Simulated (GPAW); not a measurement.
ScF3:

```
CELL_PARAMETERS angstrom
4.01245 0.00000 0.00000
0.00000 4.01245 0.00000
0.00000 0.00000 4.01245
ATOMIC_POSITIONS crystal
Sc 0.00000 0.00000 0.00000
F 0.00000 0.00000 0.50000
F 0.00000 0.50000 0.00000
F 0.50000 0.00000 0.00000
```

Program: GPAW 26.7.0. Alike in all runs: task band structure; potentials or basis GPAW PAW data sets (gpaw-data 1.2.1), pw; no spin polarisation; cell as given; k mesh 6 × 6 × 6; cutoff (eV) 800; smearing fermi-dirac 0.05 eV.

Q: Order these runs on this cell by their band gap on the k mesh, lowest first.
A. level r2SCAN
B. level optPBE-vdW
C. level TASK

A: B (6.35 eV), A (7.06 eV), C (7.93 eV).

Run times: 3 timed runs behind this (inputs of 4 atoms) took 85 s to 4.1 min of wall time each, on one thread of AMD EPYC 9R45 (Zen 5) or Intel Xeon Platinum 8488C (Sapphire Rapids). The hosts were shared with other jobs.
